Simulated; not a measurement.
# CoO (P3m1): equation of state

How stiff is CoO in PBEsol, and what volume does it want? The cell is scaled to several volumes.

All numbers are computed with an electronic-structure code; they aren't measurements. Logs are shortened: lines on timing, memory, paths and dates and some standing lists are left out, and cuts for length are marked.

### 1 Starting point

The structure is hexagonal, space group P6_3mc (No. 186). The conventional cell has a = 3.198 Å, b = 3.198 Å, c = 5.229 Å, α = 90.00°, β = 90.00°, γ = 120.00°. Co (site symmetry 3m) is surrounded by 4 O at 1.93 to 1.97 Å. Around O (site symmetry 3m) lie 4 Co at 1.93 to 1.97 Å.

Measurements of this composition are mostly on another form, of space group No. 225.

### 2 Equation of state, PBEsol, collinear spin, ferromagnetic start

Potentials or basis: all-electron LAPW, scalar-relativistic.

No new run: the results of the series are fitted here.

What came out:

```
Equilibrium volume                        : 10.66 Å³/atom (rough: see the caveat)
Bulk modulus at fixed shape and positions : 134 GPa (rough)
```

Energy against volume, from the lowest point:
| volume (Å³/atom) | energy (meV/atom) |
| --- | --- |
| 10.881 | 0.00 |
| 11.112 | 5.70 |
| 11.344 | 14.92 |
| 11.575 | 27.34 |
| 11.807 | 42.67 |
| 12.038 | 60.67 |
| 12.270 | 81.11 |

Caveat: the minimum lies near or beyond the end of the volumes run; the cell was scaled at fixed shape and fractional positions, which overstates the stiffness of a crystal with free parameters, most of all of layers and chains; the starting moments weren't kept.

The PBEsol equation of state behind this (4 atoms in its input) needed 12 min on 4 threads of Arm Neoverse V2. The host was shared, and the program was a development build.
